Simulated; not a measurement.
**LaS: one contact scaled**

One table from this session's results is given with a row withheld; the runs are named, their logs left out.

Program: an electronic-structure code. Level of theory: DFT, PBE, PAW with the program's default frozen-core files, scalar-relativistic. These are calculated values, not measurements.

1 further run of the same task is left out (it didn't finish). Runs told in other sessions of the task aren't counted.

## The system as given

It takes space group Fm-3m (No. 225, cubic). The conventional cell has a = 5.854 Å, b = 5.854 Å, c = 5.854 Å, α = 90.00°, β = 90.00°, γ = 90.00°. La (site symmetry m-3m) has 6 S at 2.93 Å in its first shell of neighbours. S (site symmetry m-3m) has 6 La at 2.93 Å in its first shell of neighbours.

Coordinates:

```
CELL_PARAMETERS angstrom
0.00000 2.92700 2.92700
2.92700 0.00000 2.92700
2.92700 2.92700 0.00000
ATOMIC_POSITIONS crystal
La 0.00000 0.00000 0.00000
S 0.50000 0.50000 0.50000
```

Atoms are numbered in the order of the input: La1, S2.

Set-up of the first run:

File input.yaml:

```yaml
crystal:
  lattice:
    - [0.0, 2.927, 2.927]
    - [2.927, 0.0, 2.927]
    - [2.927, 2.927, 0.0]
  atoms:
    - { symbol: La, position: [0.0, 0.0, 0.0] }
    - { symbol: S, position: [0.5, 0.5, 0.5] }
kpoints:
  mp_grid: { grid: [7, 7, 7] }
scf:
  occupations: { method: fermi_dirac, width: 0.03 }
hamiltonian:
  xc: pbe
  pseudopotentials: { kind: paw }
output:
  forces: true
  stress: true
  eigenvalues: true
  populations: true
```

Launch:

```bash
dft run input.yaml --threads 1 --pin off --max-ram 2048MiB --backend cpu --events-out ev --progress --plain --runs-dir out
```

Among the steps run: Shortest bond scaled by 1, PAW; Shortest bond scaled by 1.1, PAW; Shortest bond scaled by 0.94, PAW; Shortest bond scaled by 0.88, PAW; Shortest bond scaled by 0.76, PAW.

One table of the session follows, with a row left open; its other results are not shown here.

| method | length (Å) | F from the given length (eV/cell) | force along the bond (eV/Å) | pressure (GPa) | largest force (eV/Å) |
| --- | --- | --- | --- | --- | --- |
| PAW | 2.225 | ? | ? | ? | ? |
| PAW | 2.576 | 0.426 | 2.620 | 5.22 | 2.620 |
| PAW | 2.751 | 0.100 | 1.161 | 2.22 | 1.161 |
| PAW | 2.927 | 0.000 | 0.000 | 1.28 | 0.000 |
| PAW | 3.220 | 0.288 | -2.091 | 3.97 | 2.091 |

Q: Estimate the row for PAW, 2.225 from the others.

**Answer.** F from the given length (eV/cell): 2.143; force along the bond (eV/Å): 8.275; pressure (GPa): 19.00; largest force (eV/Å): 8.275. In the column «F from the given length (eV/cell)» it is the highest.

Timing: 5 timed runs behind this (inputs of 2 atoms) took 1.5 to 4.4 s of wall time each (median 4.2 s), on one thread of Arm Neoverse V1. The hosts were shared, so the times are rough. The program was a development build.
